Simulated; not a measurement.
Geometry optimisation: input, command and trajectory.

```yaml
crystal:
  lattice:
    - [4.1082093722, -4.0353148044, 0.0161066061]
    - [4.1082093722, 4.0353148044, 0.0161066061]
    - [-0.1207199857, 0.0, 3.9952238236]
  atoms:
    - { symbol: Cd, position: [0.0134581036, 0.9865418964, 0.0] }
    - { symbol: H, position: [0.5618185989, 0.7612922265, 0.9377150729] }
    - { symbol: H, position: [0.4343971136, 0.204247404, 0.1540894094] }
    - { symbol: H, position: [0.7363436981, 0.6056570128, 1.1790902336] }
    - { symbol: H, position: [0.2316314765, 0.4083155851, 0.1500477358] }
    - { symbol: H, position: [0.3412116563, 0.3107096718, 0.7957233086] }
    - { symbol: H, position: [0.8292685382, 0.7041787885, 0.8223865598] }
    - { symbol: "N", position: [0.2882254759, 0.2605902839, 0.0257813253] }
    - { symbol: "N", position: [0.68870622, 0.6334062499, 0.9351663546] }
    - { symbol: Cl, position: [0.7796716737, 0.2203283263, 0.5] }
    - { symbol: Cl, position: [0.2472674454, 0.7527325546, 0.5] }
basis:
  ecutwfc: 420
kpoints:
  mp_grid: { grid: [4, 4, 6] }
hamiltonian:
  xc: pbe
  dispersion: d3bj
scf:
  occupations: { method: gaussian, width: 0.02 }
output:
  forces: true
  stress: true
  eigenvalues: true
relax:
  adjacent_minimum: "off"
  f_tol: 0.04
  max_steps: 70
  cell: { stress_tol: 0.2 }
```

```bash
dft run input.yaml --threads 2 --pin off --max-ram 5120MiB --backend cpu --events-out ev --progress --plain --runs-dir out
```

All numbers below come from DFT PBE+D3(BJ), scalar-relativistic, plane waves, PAW.

Of 21 frames 10 are shown, positions in Å and forces in eV/Å; the SCF threshold varies from step to step. Steps run on the plane waves of an earlier cell, with a Pulay correction in the pressure. The basis is chosen afresh for the last frame, the zero of the energies, and can be on the way; energy and pressure step there, also at an unchanged geometry.

```xyz
11
Lattice="4.1082 -4.0353 0.0161 4.1082 4.0353 0.0161 -0.1207 0.0000 3.9952" Properties=species:S:1:pos:R:3:forces:R:3 pbc="T T T" step=1 free_energy_over_end_meV_per_atom=122.05 pressure_GPa=0.10
Cd    4.1082    3.9267    0.0161    0.7530    0.4810    0.3410
H     5.3224    0.8049    3.7677   -0.0890   -0.1640   -0.0270
H     2.6051   -0.9287    0.6259    0.0770    0.0290   -0.0340
H     5.3709   -0.5274    4.7323   -0.2020   -0.1610    0.1550
H     2.6109    0.7130    0.6098   -0.0300   -0.0590   -0.0310
H     2.5822   -0.1231    3.1896    0.0990   -0.0280    0.0620
H     6.2004   -0.5048    3.3103   -0.6270   -0.4440   -0.6370
N     2.2515   -0.1115    0.1118   -0.0370   -0.0110    0.0050
N     5.3186   -0.2232    3.7575    0.7730    0.6560    0.5140
Cl    4.0478   -2.2571    2.0137   -0.3980   -0.9190   -0.2260
Cl    4.0478    2.0397    2.0137   -0.3200    0.6210   -0.1230
11
Lattice="4.1285 -4.0919 0.0560 4.1910 4.1557 0.0818 -0.0706 0.0118 3.9331" Properties=species:S:1:pos:R:3:forces:R:3 pbc="T T T" step=3 free_energy_over_end_meV_per_atom=77.45 pressure_GPa=-0.42
Cd    4.2618    4.1283    0.1053    0.1000   -0.1210   -0.1040
H     5.6178    0.8722    3.8084   -0.0940   -0.3560   -0.0760
H     2.6680   -0.8976    0.6650    0.0470    0.0000   -0.0220
H     5.6256   -0.4742    4.8044   -0.0910   -0.0140   -0.3180
H     2.6790    0.7400    0.6375    0.0840    0.0230   -0.0290
H     2.7591   -0.0952    3.1756    0.0950    0.0120    0.0710
H     6.1035   -0.6381    3.1661   -0.9530    0.5340    0.8660
N     2.3320   -0.0847    0.1351   -0.1290    0.0140   -0.0020
N     5.4590   -0.1432    3.8463    1.1290   -0.2000   -0.4750
Cl    3.8890   -2.4294    1.9895   -0.1040    0.0620    0.0890
Cl    3.9601    2.3137    2.0321   -0.0840    0.0460    0.0000
11
Lattice="4.0955 -4.2608 0.0786 4.1391 4.3052 0.0751 -0.0615 -0.0024 3.8932" Properties=species:S:1:pos:R:3:forces:R:3 pbc="T T T" step=5 free_energy_over_end_meV_per_atom=69.14 pressure_GPa=-0.25
Cd    4.2299    4.2228    0.0653    0.0050    0.0520   -0.0580
H     5.6508    0.8043    3.6070   -0.0500   -0.2320    0.0200
H     2.6738   -0.8720    0.7054    0.0240    0.0220   -0.0070
H     5.5970   -0.4138    4.7871   -0.0560    0.0110   -0.0450
H     2.6960    0.7704    0.6846   -0.0310   -0.0070    0.0050
H     2.8383   -0.0761    3.2037    0.0300   -0.0090    0.0310
H     5.8416   -0.8273    3.1697   -0.0610    0.0300    0.0690
N     2.3516   -0.0526    0.1740   -0.0380   -0.0450   -0.0010
N     5.4123   -0.1672    3.8180    0.1650    0.1870   -0.0190
Cl    3.7580   -2.6064    1.9964    0.0140    0.0040    0.0010
Cl    3.8865    2.4289    1.9922   -0.0030   -0.0110    0.0020
11
Lattice="4.0269 -4.3434 0.0245 4.0113 4.3275 0.0116 -0.1158 -0.0061 3.8997" Properties=species:S:1:pos:R:3:forces:R:3 pbc="T T T" step=8 free_energy_over_end_meV_per_atom=66.48 pressure_GPa=0.07
Cd    4.0772    4.2227   -0.0656   -0.0130   -0.0110   -0.0160
H     5.4918    0.7551    3.2687   -0.0780   -0.1560    0.0580
H     2.5881   -0.9357    0.7785   -0.0450   -0.0330    0.0220
H     5.3388   -0.2275    4.6818   -0.0360    0.0340   -0.0470
H     2.5879    0.7038    0.7661   -0.0070    0.0290   -0.0010
H     2.8473   -0.1384    3.3263   -0.0220    0.0250   -0.0300
H     5.5262   -0.9781    3.1472   -0.0940    0.1570    0.0780
N     2.3114   -0.1203    0.2170    0.0340   -0.0210    0.0530
N     5.2582   -0.1488    3.6756    0.2660   -0.0160   -0.1030
Cl    3.7541   -2.6808    1.9034   -0.0140    0.0530   -0.0080
Cl    3.7287    2.4412    1.8934    0.0090   -0.0610   -0.0060
11
Lattice="4.0238 -4.3532 0.0054 4.0083 4.3374 0.0059 -0.1279 0.0005 3.9072" Properties=species:S:1:pos:R:3:forces:R:3 pbc="T T T" step=10 free_energy_over_end_meV_per_atom=64.78 pressure_GPa=0.02
Cd    4.0675    4.2210   -0.0969   -0.0760    0.0100    0.0050
H     5.4879    0.7638    3.2013   -0.1160   -0.0040    0.0170
H     2.5556   -0.9426    0.8121   -0.0290   -0.0220    0.0090
H     5.3182   -0.1927    4.6481   -0.0900    0.0770   -0.0940
H     2.5589    0.7018    0.8057   -0.0250    0.0110   -0.0030
H     2.8332   -0.1279    3.3764   -0.0220    0.0080   -0.0420
H     5.5061   -0.9798    3.1242   -0.1370    0.0400   -0.0270
N     2.2960   -0.1223    0.2487    0.0680   -0.0040    0.0250
N     5.2977   -0.1305    3.6385    0.3850   -0.1210    0.1020
Cl    3.7516   -2.6808    1.8699    0.0180    0.0360    0.0070
Cl    3.7311    2.4306    1.8773    0.0240   -0.0310    0.0030
11
Lattice="4.0300 -4.3374 -0.0480 3.9950 4.3017 -0.0355 -0.1741 0.0067 3.9624" Properties=species:S:1:pos:R:3:forces:R:3 pbc="T T T" step=12 free_energy_over_end_meV_per_atom=57.74 pressure_GPa=-1.16
Cd    4.0404    4.1868   -0.1829   -0.2640    0.0000   -0.0590
H     5.3754    0.7696    2.9606   -0.3520   -1.0010    0.9000
H     2.4685   -1.0089    0.8872   -0.0280    0.0580   -0.1150
H     5.3218   -0.0328    4.5812   -0.3430    0.0250   -0.9520
H     2.4687    0.6389    0.9111   -0.0160   -0.1210   -0.1780
H     2.7937   -0.1618    3.5372   -0.1540    0.0130    0.0550
H     5.3977   -1.0103    3.1000   -0.4090    0.3770    0.2320
N     2.2533   -0.1783    0.3143    0.3080    0.0880    0.1500
N     5.3827   -0.0925    3.5551    1.1880    0.5710   -0.0610
Cl    3.8558   -2.6554    1.8118    0.0070    0.1120    0.0390
Cl    3.7230    2.3954    1.8440    0.0640   -0.1230   -0.0110
11
Lattice="4.1019 -4.1657 -0.0208 4.0943 4.1580 -0.0057 -0.1490 0.0076 3.9915" Properties=species:S:1:pos:R:3:forces:R:3 pbc="T T T" step=14 free_energy_over_end_meV_per_atom=11.15 pressure_GPa=-1.37
Cd    4.1194    4.0593   -0.1271   -0.2380   -0.0630   -0.0410
H     5.4486    0.8279    3.2937    0.0010   -0.8990    0.3440
H     2.5087   -1.0032    0.7828    0.0040    0.1170   -0.1230
H     5.3745   -0.1314    4.7107    0.1020   -0.0440   -1.0960
H     2.5106    0.6474    0.8058    0.0370   -0.1420   -0.1740
H     2.7429   -0.1532    3.4059   -0.2220    0.0130    0.1540
H     5.4601   -0.8792    3.1659   -0.2390    0.2050    0.2440
N     2.2590   -0.1709    0.2257    0.2060    0.0810    0.0590
N     5.7504   -0.0732    3.7372    0.2920    0.7040    0.5580
Cl    4.0525   -2.4197    1.8889    0.0150    0.0950    0.0520
Cl    3.9562    2.1964    1.9186    0.0430   -0.0680    0.0220
11
Lattice="4.1206 -4.0372 0.0288 4.1336 4.0503 0.0072 -0.1194 -0.0109 3.9902" Properties=species:S:1:pos:R:3:forces:R:3 pbc="T T T" step=17 free_energy_over_end_meV_per_atom=0.55 pressure_GPa=-0.13
Cd    4.1365    3.9378   -0.0230   -0.0160   -0.0120   -0.0010
H     5.5321    0.7212    3.3596   -0.0120    0.0430   -0.0190
H     2.5823   -0.9278    0.7028   -0.0090   -0.0280   -0.0210
H     5.4251   -0.0852    4.7876   -0.0160   -0.0020    0.0110
H     2.5905    0.7072    0.6527    0.0250    0.0830    0.0180
H     2.6385   -0.1672    3.2537   -0.0250   -0.0010   -0.0260
H     5.5169   -0.9187    3.3706   -0.0040   -0.0440   -0.0070
N     2.2537   -0.1234    0.1528   -0.0400   -0.0480   -0.0150
N     5.8791   -0.0985    3.8718    0.0880   -0.0040    0.0650
Cl    4.0635   -2.2541    2.0191    0.0090   -0.0530   -0.0080
Cl    4.0681    2.0298    1.9843    0.0010    0.0660    0.0040
11
Lattice="4.0937 -4.0497 -0.0154 4.1015 4.0576 -0.0273 -0.1568 -0.0060 3.9920" Properties=species:S:1:pos:R:3:forces:R:3 pbc="T T T" step=19 free_energy_over_end_meV_per_atom=0.22 pressure_GPa=0.07
Cd    4.1023    3.9482   -0.0436   -0.0040   -0.0070    0.0020
H     5.4210    0.7167    3.3322    0.0010    0.0200    0.0070
H     2.6026   -0.9315    0.6398   -0.0050   -0.0210   -0.0170
H     5.3577   -0.0944    4.7640   -0.0290   -0.0010    0.0090
H     2.6129    0.7080    0.6032    0.0050    0.0360   -0.0060
H     2.5467   -0.1523    3.1896    0.0240    0.0000   -0.0390
H     5.4160   -0.9248    3.3413    0.0050   -0.0210    0.0110
N     2.2522   -0.1205    0.1135   -0.0520   -0.0090    0.0250
N     5.7849   -0.1024    3.8358    0.0530    0.0010    0.0080
Cl    4.0196   -2.2738    1.9783    0.0020   -0.0210   -0.0030
Cl    4.0191    2.0553    1.9585    0.0010    0.0230    0.0020
11
Lattice="4.0993 -4.0386 0.0101 4.1052 4.0445 0.0026 -0.1300 -0.0038 3.9968" Properties=species:S:1:pos:R:3:forces:R:3 pbc="T T T" step=21 free_energy_over_end_meV_per_atom=0.00 pressure_GPa=-0.01
Cd    4.1053    3.9338   -0.0018    0.0000    0.0000    0.0010
H     5.4656    0.7143    3.3903    0.0010    0.0010    0.0000
H     2.6038   -0.9323    0.6282    0.0000   -0.0010   -0.0010
H     5.3755   -0.0954    4.8200    0.0030   -0.0010   -0.0020
H     2.6112    0.7095    0.6039    0.0010    0.0030    0.0000
H     2.5737   -0.1384    3.1895   -0.0040    0.0010    0.0010
H     5.4620   -0.9277    3.4019    0.0000   -0.0030    0.0000
N     2.2514   -0.1172    0.1098    0.0030    0.0000   -0.0050
N     5.8227   -0.1040    3.9004   -0.0030    0.0010    0.0050
Cl    4.0380   -2.2648    2.0086    0.0000   -0.0030    0.0000
Cl    4.0372    2.0454    1.9971    0.0000    0.0030    0.0010
```

It took 4.8 min on 2 threads of Arm Neoverse V1, on a shared host, peak memory 0.5 GiB.